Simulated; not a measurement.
## GaN: from supercell energies to defect levels (Zn on the Ga site)

Level of theory: DFT PBE, scalar-relativistic, plane waves, PAW. Settings: 420 eV cutoff, 2×2×2 k-mesh, Gaussian smearing of 0.01 eV, collinear spin in charge 0 alone.

Host crystal, relaxed:

```yaml
crystal:
  lattice:
    - [3.21837, 0.00000, 0.00000]
    - [-1.60919, 2.78719, 0.00000]
    - [0.00000, 0.00000, 5.24317]
  atoms:
    - { symbol: Ga, position: [0.66667, 0.33333, 0.49913] }
    - { symbol: Ga, position: [0.33333, 0.66667, 0.99913] }
    - { symbol: N, position: [0.66667, 0.33333, 0.87587] }
    - { symbol: N, position: [0.33333, 0.66667, 0.37587] }
```

The Zn on the Ga site was set at (0.667, 0.333, 0.499) of the host cell, in a supercell of 72 sites (847 Å³), relaxed at fixed cell in each charge q, from a start with the atoms near it displaced at random. The host's Kohn–Sham gap is 1.71 eV and its static dielectric constant 10.9 (mean). For each charge: the supercell's free energy over the neutral one with q electrons exchanged at the valence band top, F(q) − F(0) + qE_v; the image-charge term; and the term that aligns the potential far from the defect with the host's.

| q | F(q) − F(0) + qE_v (eV) | image charge (eV) | alignment (eV) |
| --- | --- | --- | --- |
| 0 | 0.000 | 0.000 | 0.000 |
| -1 | 0.079 | 0.199 | 0.031 |

Add the terms and find the levels between neighbouring charges, ε(q/q′) = [A(q′) − A(q)]/(q − q′), with and without the two corrections.

A(q): 0.000 eV for 0, 0.309 eV for -1.
```
 level corrected (eV over E_v) uncorrected (eV)
(0/-1)                     0.31              0.08
```

As a check, a point charge in a simple cubic cell of this volume has q²αe²/(2εL) = 0.198 q² eV (e² = 14.40 eV Å, α = 2.837, L = 9.46 Å); the shape of the real cell and the anisotropy of ε can change it somewhat. The term grows as q², so it pushes donor levels down and acceptor levels up.

Which of these charges is lowest with the Fermi level at the valence band top, at mid-gap and at the conduction band bottom?

The line A(q) + qE_F that lies lowest gives the charge: 0 at E_F = 0.00 eV, -1 at E_F = 0.86 eV, -1 at E_F = 1.71 eV. In charge 0 the cell has partly filled levels, from a carrier spread over the host's bands, a defect level that the small cell broadens into a band, or a degenerate defect level, so the levels beside it are doubtful. Charges beyond those computed could lie lower near the band edges.

The neutral defect forms at 2.31 eV with atoms taken from and returned to the elements. What are the formation energies at those three Fermi levels, and what share of sites would hold the defect at 1200 K with E_F at mid-gap, if the host still stood at that temperature?

E_f = E_f(0) + A(q) + qE_F = 2.31, 1.76, 0.90 eV. In the dilute limit the share is exp(−E_f/k_BT) = exp(−1.760/0.1034) = 4.1×10⁻⁸, leaving out degeneracy and vibrational entropy. Both elements stand at their elemental potentials, a limit that the host or competing compounds often put out of reach. The small cell and the narrow Kohn–Sham gap leave errors of tenths of an eV or more, which change the share by orders of magnitude.

Cost: 3 runs of about 2.2 core-hours in all, on Intel Xeon Processor @ 2.50GHz (Skylake/Cascade Lake) (shared hosts).